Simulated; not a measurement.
# HfZrC2: a closer look at a trial structure

The task, for HfZrC2: compute bands, density of states and charges, tighten the relaxation and test it by its phonons.

Method: DFT PBE, scalar-relativistic, plane waves, PAW.

1 further run of the same task is left out (set aside as unsound or not needed). Runs told in other sessions of the task aren't counted.

## 1. Starting point

The structure is tetragonal, space group P4/mmm (No. 123). The conventional cell has a = 3.309 Å, b = 3.309 Å, c = 4.680 Å, α = 90.00°, β = 90.00°, γ = 90.00°. Around Zr (site symmetry 4/mmm) lie 6 C at 2.34 Å. Hf (site symmetry 4/mmm) is surrounded by 6 C at 2.34 Å. Around C (site symmetry 4/mmm) lie 2 Hf at 2.34 Å and 4 Zr at 2.34 Å. C (site symmetry 4/mmm) has 2 Zr at 2.34 Å and 4 Hf at 2.34 Å in its first shell of neighbours.

Coordinates:

```cif
data_structure
_symmetry_space_group_name_H-M 'P4/mmm'
_symmetry_Int_Tables_number 123
_cell_length_a 3.3092
_cell_length_b 3.3092
_cell_length_c 4.6797
_cell_angle_alpha 90.000
_cell_angle_beta 90.000
_cell_angle_gamma 90.000
_cell_volume 51.25
loop_
_atom_site_label
_atom_site_type_symbol
_atom_site_symmetry_multiplicity
_atom_site_Wyckoff_symbol
_atom_site_fract_x
_atom_site_fract_y
_atom_site_fract_z
_atom_site_occupancy
Zr1 Zr 1 d 0.50000 0.50000 0.50000 1
Hf1 Hf 1 a 0.00000 0.00000 0.00000 1
C1 C 1 b 0.00000 0.00000 0.50000 1
C2 C 1 c 0.50000 0.50000 0.00000 1
```

At a tolerance of 0.05 Å it has space group P4/mmm (No. 123); it has 12.81 Å³/atom, an uncorrected energy of -0.89 eV/atom over the elements.

## 2. Bands, states and charges

input.yaml reads:

```yaml
crystal:
  lattice:
    - [3.3091968736, 0.0, 0.0]
    - [0.0, 3.3091968736, 0.0]
    - [0.0, 0.0, 4.6796724239]
  atoms:
    - { symbol: Zr, position: [0.5, 0.5, 0.5] }
    - { symbol: Hf, position: [0.0, 0.0, 0.0] }
    - { symbol: C, position: [0.0, 0.0, 0.5] }
    - { symbol: C, position: [0.5, 0.5, 0.0] }
basis:
  ecutwfc: 420
kpoints:
  mp_grid: { grid: [14, 14, 10] }
  band_path:
    path:
      - [[0.0, 0.0, 0.0], [0.0, 0.5, 0.0], [0.5, 0.5, 0.0], [0.0, 0.0, 0.0], [0.0, 0.0, 0.5], [0.0, 0.5, 0.5], [0.5, 0.5, 0.5], [0.0, 0.0, 0.5]]
      - [[0.0, 0.5, 0.0], [0.0, 0.5, 0.5]]
      - [[0.5, 0.5, 0.0], [0.5, 0.5, 0.5]]
    npoints: 14
hamiltonian:
  xc: pbe
scf:
  occupations: { method: gaussian, width: 0.1 }
  n_extra_bands: 10
output:
  forces: true
  stress: true
  eigenvalues: true
  populations: true
  dos: { projected: true, de: 0.02, nscf_kmesh: { grid: [17, 17, 12] } }
  bader: true
  write_density: true
  write_potential: true
  elf: true
  volumetric_format: npy
```

On the command line:

```bash
dft run input.yaml --threads 1 --pin off --max-ram 2560MiB --backend cpu --events-out ev --progress --plain --runs-dir out
```

The log of the run, shortened:

```text
Warning: RAYON_NUM_THREADS=1 ignored (pool sized by the plan → 1); use --threads N
scf.n_extra_bands = 10 over 23 filled bands (N_el = 46.0): the run solves 33 bands
[...]
Pseudopotentials: kind: paw
Pseudopotential: Zr, paw, valence charge 12, recommended cutoff 420 eV (normal), Zr.paw
Pseudopotential: Hf, paw, valence charge 26, recommended cutoff 420 eV (normal), Hf.paw
Pseudopotential: C, paw, valence charge 4, recommended cutoff 420 eV (normal), C.paw
Functional definition: PBE
[...]
Crystal: 4 atoms, lattice volume = 51.246 Å³
Basis set: ecut = 420 eV, 1023 PW (Γ), exchange–correlation on 48×48×64 points (8 copies of the dense FFT grid, shifted against one another)
Bands: 33, of which v1, the nominal top of the filled ones, is band 23 counted from 1 (22 counted from 0)
Symmetry: 16 space group operations
Space group: P4/mmm (ITA 123), of the structure as read, at distance tolerance 3.7e-5 Å
k-points: 216 of 1960
[...]
SCF iter   1: F=—  HF=-20410.627632 eV  |F-HF|=—  |Δ(HF+E_count)|=         —  Δρ=1.80e-3  dr2=3.45e-3  ethr=1.77e-3  ⟨swp⟩=4.6  Hψ=23971  notcnv=0  defer=45
[...]
SCF iter   6: F=-20410.627231 eV  HF=-20410.627231 eV  |F-HF|=4.33e-8  |Δ(HF+E_count)|=   2.59e-6  Δρ=1.22e-5  dr2=7.58e-8  ethr=2.17e-10  ⟨swp⟩=10.3  Hψ=48778  notcnv=0
[...]
NSCF: frozen V_eff on 129 k-points
NSCF: frozen V_eff on 315 k-points
SCF converged after 6 iterations
Free energy (F): -20410.627231 eV
[...]
E sigma→0 (E₀):  -20410.625766 eV
Entropy (-TS):   -0.002931 eV (-0.733 meV/atom)
Fermi energy:    17.409019 eV
[...]
--- Forces (eV/Å), atoms counted from 1 ---
  atom   1  Zr     0.00000000     0.00000000     0.00000000
  atom   2  Hf    -0.00000000     0.00000000     0.00000000
  atom   3  C     -0.00000000    -0.00000000     0.00000000
  atom   4  C      0.00000000    -0.00000000     0.00000000
[...]
--- Stress (GPa, compression-positive) ---
        0.005425       0.000000       0.000000
        0.000000       0.005425       0.000000
        0.000000       0.000000       0.012602
  P = ⅓ Tr σ = 0.0078 GPa (0.078 kbar)
--- Band table (eV; the first three rows and the last of 216) ---
[...]
--- Löwdin populations: 4 sites ---
  site symbol       q [e]
     0     Zr     11.2238
     1     Hf     25.2399
     2      C      4.7228
     3      C      4.7306
  spilling = 0.001802 (of n_electrons = 46.000000)
--- Bader charges: 4 sites ---
  site symbol  charge [e]  shift [e]
     0     Zr      1.9022     0.0013
     1     Hf      1.9528     0.0002
     2      C     -1.9111     0.0009
     3      C     -1.9439     0.0006
  estimated error of the sums over rays = 7.5e-4 e
```

Run time: 64 s. Hardware: 1 thread of Arm Neoverse V1, shared host; peak memory 0.61 GiB.

Site by site:

```csv
atom,Löwdin electrons,Bader charge (e),Bader volume (Å³)
Zr1,11.22,+1.90,11.6
Hf2,25.24,+1.95,11.7
C3,4.72,-1.91,13.9
C4,4.73,-1.94,14.0
```

bands.tsv at the labelled points (eV, zero at the Fermi level; the bands nearest the Fermi level):

```
point  band 20  band 21  band 22  band 23  band 24  band 25  band 26  band 27
    Γ    -0.02    -0.02     0.97     0.97     0.98     1.21     1.21     1.22
    X    -2.64    -2.56    -2.51    -2.23     3.17     3.66     4.36     4.56
    M    -1.78    -1.78    -0.15    -0.01    -0.01     0.11     4.62     4.99
    Γ    -0.02    -0.02     0.97     0.97     0.98     1.21     1.21     1.22
    Z    -0.66    -0.47    -0.45    -0.45    -0.35    -0.35     3.56     4.17
    R    -3.01    -3.01    -2.94    -2.94     4.56     4.66     4.83     5.16
    A    -2.73    -2.65    -2.35    -2.35     3.31     3.31     3.58     3.58
    Z    -0.66    -0.47    -0.45    -0.45    -0.35    -0.35     3.56     4.17
    X    -2.64    -2.56    -2.51    -2.23     3.17     3.66     4.36     4.56
    R    -3.01    -3.01    -2.94    -2.94     4.56     4.66     4.83     5.16
    M    -1.78    -1.78    -0.15    -0.01    -0.01     0.11     4.62     4.99
    A    -2.73    -2.65    -2.35    -2.35     3.31     3.31     3.58     3.58
```

States per cell in windows of 1 eV, from dos.tsv and pdos.tsv (zero at the Fermi level):

```csv
from,to,total,Zr 4d,Hf 5d,C 2p
-8,-7,0.00,0.00,0.00,0.00
-7,-6,0.00,0.00,0.00,0.00
-6,-5,0.28,0.06,0.04,0.13
-5,-4,1.34,0.23,0.25,0.65
-4,-3,1.66,0.26,0.26,0.91
-3,-2,5.65,1.19,1.13,3.07
-2,-1,2.24,0.51,0.49,1.18
-1,0,0.82,0.14,0.12,0.53
0,1,0.68,0.17,0.15,0.33
1,2,1.12,0.42,0.35,0.30
2,3,1.53,0.64,0.47,0.33
3,4,2.09,0.98,0.62,0.35
4,5,3.07,1.40,1.10,0.40
5,6,3.94,1.36,1.76,0.62
```

Below -8 eV lie 34 or so more states.

Density in a lattice plane of the grid's cell (edges 3.31 and 4.68 Å, at 0.000 of the third edge), which holds Hf and C.

Ten even steps from ' ' (0.12 e/Å³) to '@' (35.47 e/Å³):
```
##**--..                  ..--**
==--..                      ..--
....                          ..
                                
                                
                                
                                
                                
                                
                                
                                
                                
                                
                                
                                
                                
....                          ..
==--..                      ..--
##**--..                  ..--**
@@%%==..                  ..==%%
```
Columns run along the first of these edges and rows up along the second, over one cell in 16 and 20 even steps from the bottom left corner. Atoms in the plane (fractional): Hf at (0.00, 0.00), C at (0.00, 0.50).

ELF in the same plane.

Values, 12 rows by 8 columns:
```
0.84 0.81 0.36 0.10 0.19 0.10 0.36 0.81
0.61 0.42 0.11 0.12 0.20 0.12 0.11 0.42
0.22 0.21 0.21 0.21 0.21 0.21 0.21 0.21
0.78 0.76 0.64 0.35 0.20 0.35 0.64 0.76
0.51 0.75 0.77 0.44 0.20 0.44 0.77 0.75
0.01 0.53 0.78 0.46 0.21 0.46 0.78 0.53
0.51 0.75 0.77 0.44 0.20 0.44 0.77 0.75
0.78 0.76 0.64 0.35 0.20 0.35 0.64 0.76
0.22 0.21 0.21 0.21 0.21 0.21 0.21 0.21
0.61 0.42 0.11 0.12 0.20 0.12 0.11 0.42
0.84 0.81 0.36 0.10 0.19 0.10 0.36 0.81
0.75 0.84 0.52 0.11 0.19 0.11 0.52 0.84
```
Columns run along the first of these edges and rows up along the second, over one cell in 8 and 12 even steps from the bottom left corner. Atoms in the plane (fractional): Hf at (0.00, 0.00), C at (0.00, 0.50).

Both are smooth fields of the valence electrons: close to the nuclei they are not physical.

The highest ELF values outside the cores: 0.80 in the shell around C, 0.7 Å from C.

## 3. Changed: hubbard.sites [{species: Hf, l: d, u_eff: 5.0}], hubbard.double_counting fll, scf.algorithm direct_min

input.yaml reads:

```yaml
crystal:
  lattice:
    - [3.3091968736, 0.0, 0.0]
    - [0.0, 3.3091968736, 0.0]
    - [0.0, 0.0, 4.6796724239]
  atoms:
    - { symbol: Zr, position: [0.5, 0.5, 0.5] }
    - { symbol: Hf, position: [0.0, 0.0, 0.0] }
    - { symbol: C, position: [0.0, 0.0, 0.5] }
    - { symbol: C, position: [0.5, 0.5, 0.0] }
basis:
  ecutwfc: 420
kpoints:
  mp_grid: { grid: [14, 14, 10] }
hamiltonian:
  xc: pbe
  hubbard: { sites: [{ species: Hf, l: d, u_eff: 5.0 }], double_counting: fll }
scf:
  occupations: { method: gaussian, width: 0.1 }
  algorithm: direct_min
output:
  forces: true
  eigenvalues: true
  stress: true
```

On the command line:

```bash
dft run input.yaml --threads 1 --pin off --max-ram 2560MiB --backend cpu --events-out ev --progress --plain --runs-dir out
```

The log of the run, shortened:

```text
Warning: RAYON_NUM_THREADS=1 ignored (pool sized by the plan → 1); use --threads N
Zr: projections on atomic orbitals take those of the free atom [Ar 3d10] 4s2 4p6 4d2 5s2, of charge +0.00 (hamiltonian.pseudopotentials.projection_atoms); the dataset's partial waves leave at most 4.4e-6 of an orbital's norm unspanned inside its sphere
Hf: projections on atomic orbitals take those of the free atom [Kr 4d10] 4f14 5s2 5p6 5d2 6s2, of charge +0.00 (hamiltonian.pseudopotentials.projection_atoms); the dataset's partial waves leave at most 4.9e-5 of an orbital's norm unspanned inside its sphere
C: projections on atomic orbitals take those of the free atom [He] 2s2 2p2, of charge +0.00 (hamiltonian.pseudopotentials.projection_atoms); the dataset's partial waves leave at most 3.7e-9 of an orbital's norm unspanned inside its sphere
[...]
Pseudopotentials: kind: paw
[...]
SCF converged after 7 iterations
Stability not checked: this state was not tested for a lower state beside it, because a direct minimisation reached the state, and no test of it is asked (direct_minimisation; see scf.lower_state_search)
Free energy (F): -20405.775978 eV
[...]
E sigma→0 (E₀):  -20405.774734 eV
Entropy (-TS):   -0.002488 eV (-0.622 meV/atom)
Fermi energy:    17.780391 eV
[...]
--- Forces (eV/Å), atoms counted from 1 ---
  atom   1  Zr     0.00000000    -0.00000000     0.00000000
  atom   2  Hf    -0.00000000    -0.00000000     0.00000000
  atom   3  C      0.00000000     0.00000000     0.00000000
  atom   4  C      0.00000000     0.00000000     0.00000000
[...]
--- Stress (GPa, compression-positive) ---
        4.525585       0.000000       0.000000
        0.000000       4.525585       0.000000
        0.000000       0.000000       4.164410
  P = ⅓ Tr σ = 4.4052 GPa (44.052 kbar)
--- Band table (eV; the first three rows and the last of 216) ---
[... band rows left out ...]
[...]
Occupation matrices written to <dir>
```

Run time: 1.7 min. Hardware: 1 thread of Arm Neoverse V1, shared host; peak memory 1.1 GiB.

```csv
run,ending,energy change,pressure (GPa),gap (eV),force (eV/Å),cycles,time
step 2,converged,0,0.0,0.00,0.00,6,64 s
variant,converged,+1.21 eV/atom (Hubbard term changed: no physical gain or loss),4.4,0.00,0.00,7,1.7 min
```

Changing the Hubbard U, double counting of the Hubbard term and solver moves the energy by +1.21 eV/atom, and the pressure goes from 0.0 to 4.4 GPa. The U term adds an energy of its own, so the shift says nothing about which run is better.

## 4. Relaxing to 0.001 eV/Å, on the response runs' mesh and smearing

input.yaml reads:

```yaml
crystal:
  lattice:
    - [3.3091968736, 0.0, 0.0]
    - [0.0, 3.3091968736, 0.0]
    - [0.0, 0.0, 4.6796724239]
  atoms:
    - { symbol: Zr, position: [0.5, 0.5, 0.5] }
    - { symbol: Hf, position: [0.0, 0.0, 0.0] }
    - { symbol: C, position: [0.0, 0.0, 0.5] }
    - { symbol: C, position: [0.5, 0.5, 0.0] }
basis:
  ecutwfc: 420
kpoints:
  mp_grid: { grid: [14, 14, 10] }
hamiltonian:
  xc: pbe
scf:
  occupations: { method: fermi_dirac, width: 0.15 }
output:
  forces: true
  stress: true
  eigenvalues: true
relax:
  adjacent_minimum: "off"
  f_tol: 0.001
  max_steps: 60
  cell: { stress_tol: 0.01 }
```

On the command line:

```bash
dft run input.yaml --threads 1 --pin off --max-ram 2560MiB --backend cpu --events-out ev --progress --plain --runs-dir out
```

The log of the run, shortened:

```text
Warning: RAYON_NUM_THREADS=1 ignored (pool sized by the plan → 1); use --threads N
band count auto-derived: 29 (N_el = 46.0; filled up to band 23; 28 by the electrons, moments and atoms)
[...]
Pseudopotentials: kind: paw
Pseudopotential: Zr, paw, valence charge 12, recommended cutoff 420 eV (normal), Zr.paw
Pseudopotential: Hf, paw, valence charge 26, recommended cutoff 420 eV (normal), Hf.paw
Pseudopotential: C, paw, valence charge 4, recommended cutoff 420 eV (normal), C.paw
Functional definition: PBE
[...]
Crystal: 4 atoms, lattice volume = 51.246 Å³
Basis set: ecut = 420 eV, 1023 PW (Γ), exchange–correlation on 48×48×64 points (8 copies of the dense FFT grid, shifted against one another)
Bands: 29, of which v1, the nominal top of the filled ones, is band 23 counted from 1 (22 counted from 0)
Symmetry: 16 space group operations
[...]
  atom   3  C      0.00000000     0.00000000     0.00000000
  atom   4  C     -0.00000000     0.00000000     0.00000000
[...]
--- Stress (GPa, compression-positive) ---
       -0.000689       0.000000       0.000000
        0.000000      -0.000689       0.000000
        0.000000       0.000000       0.001660
  P = ⅓ Tr σ = 0.0001 GPa (0.001 kbar)
--- Band table (eV; the first three rows and the last of 216) ---
[...]
--- Relaxed structure (3 steps of the walk, 3 accepted, 1 SCFs on fresh bases) ---
  F+E_penalty+E_count = -20410.64836561 eV   max|allowed force component| = 6.409e-30 eV/Å   (the final SCF, on the basis selected at the relaxed cell)
  cell:  # Å, volume = 51.2566 Å³
    - [3.309394422843023, -5.3619927762497854e-36, 0.0]
    - [-5.3619927762497854e-36, 3.309394422843023, 0.0]
    - [0.0, 0.0, 4.680076410016023]
  atoms:
    - { symbol: Zr, position: [0.5, 0.5, 0.5] }
    - { symbol: Hf, position: [1.687297063209055e-38, -2.4421404862236325e-39, 0.0] }
    - { symbol: C, position: [-1.1988689659643287e-38, 6.6603831442462695e-40, 0.5] }
    - { symbol: C, position: [0.5, 0.5, 0.0] }
```

Run time: 65 s. Hardware: 1 thread of Arm Neoverse V1, shared host; peak memory 0.55 GiB.

Relaxation path:

| step | energy from step 1 (eV/cell) | largest force component (eV/Å) | pressure (GPa) | volume (Å³) |
| --- | --- | --- | --- | --- |
| 1 | 0.0000 | 0.0000 | 0.05 | 51.25 |
| 2 | 0.0000 | 0.0000 | -0.04 | 51.27 |
| 3 | 0.0000 | 0.0000 | 0.00 | 51.26 |
| 4 | 0.0000 | 0.0000 | 0.00 | 51.26 |

Step 1 is the start. Step 4 repeats the geometry before it on a plane-wave basis chosen anew for that cell, so its energy need not be comparable with the rows above.

|  | before | after | change |
| --- | --- | --- | --- |
| a (Å) | 3.309 | 3.309 | 0.0 % |
| b (Å) | 3.309 | 3.309 | 0.0 % |
| c (Å) | 4.680 | 4.680 | 0.0 % |
| volume (Å³/atom) | 12.81 | 12.81 | 0.0 % |
| shortest distance (Å) | 2.340 | 2.340 | 0.0 % |
| space group (0.01 Å) | P4/mmm | P4/mmm | same |

Forces and stress were held to the start's 16 operations: a distortion of lower symmetry was not tested.

## 5. Changing settings: ecutrho_ratio 8

input.yaml: that of step 4 with these lines changed.

```diff
@@ -12,2 +12,3 @@
   ecutwfc: 420
+  ecutrho_ratio: 8
 kpoints:
@@ -20,4 +21,4 @@
   forces: true
+  eigenvalues: true
   stress: true
-  eigenvalues: true
 relax:
```

On the command line:

```bash
dft run input.yaml --threads 1 --pin off --max-ram 2560MiB --backend cpu --events-out ev --progress --plain --runs-dir out
```

The log of the run, shortened:

```text
Warning: RAYON_NUM_THREADS=1 ignored (pool sized by the plan → 1); use --threads N
band count auto-derived: 29 (N_el = 46.0; filled up to band 23; 28 by the electrons, moments and atoms)
[...]
Pseudopotentials: kind: paw
Pseudopotential: Zr, paw, valence charge 12, recommended cutoff 420 eV (normal), Zr.paw
Pseudopotential: Hf, paw, valence charge 26, recommended cutoff 420 eV (normal), Hf.paw
Pseudopotential: C, paw, valence charge 4, recommended cutoff 420 eV (normal), C.paw
Functional definition: PBE
[...]
Crystal: 4 atoms, lattice volume = 51.246 Å³
Basis set: ecut = 420 eV, 1023 PW (Γ), exchange–correlation on 64×64×90 points (8 copies of the dense FFT grid, shifted against one another)
Bands: 29, of which v1, the nominal top of the filled ones, is band 23 counted from 1 (22 counted from 0)
Symmetry: 16 space group operations
[...]
  atom   3  C      0.00000000     0.00000000     0.00000000
  atom   4  C      0.00000000    -0.00000000     0.00000000
[...]
--- Stress (GPa, compression-positive) ---
       -0.000678       0.000000       0.000000
        0.000000      -0.000678       0.000000
        0.000000       0.000000       0.001663
  P = ⅓ Tr σ = 0.0001 GPa (0.001 kbar)
--- Band table (eV; the first three rows and the last of 216) ---
[...]
--- Relaxed structure (3 steps of the walk, 3 accepted, 1 SCFs on fresh bases) ---
  F+E_penalty+E_count = -20410.64837933 eV   max|allowed force component| = 1.218e-29 eV/Å   (the final SCF, on the basis selected at the relaxed cell)
  cell:  # Å, volume = 51.2566 Å³
    - [3.3093945717230597, 2.6809963881248927e-36, 0.0]
    - [5.3619927762497854e-36, 3.3093945717230597, 0.0]
    - [0.0, 0.0, 4.680076697466835]
  atoms:
    - { symbol: Zr, position: [0.5, 0.5, 0.5] }
    - { symbol: Hf, position: [6.04984802269036e-39, 1.0268090680712999e-39, 0.0] }
    - { symbol: C, position: [-6.604879951377551e-39, 4.245994254456997e-39, 0.5] }
    - { symbol: C, position: [0.5, 0.5, 0.0] }
```

Wall time 65 s (1 thread of Arm Neoverse V1, shared host); peak memory 0.59 GiB.

```csv
run,ending,energy change,pressure (GPa),gap (eV),force (eV/Å),cycles,time
step 4,converged,0,0.0,0.00,0.00,21,65 s
variant,converged,0.0 meV/atom,0.0,0.00,0.00,20,65 s
```

Changing the numerical grids leaves the energy as it was (0.0 meV/atom).

(Continued in part 2 of 2.)
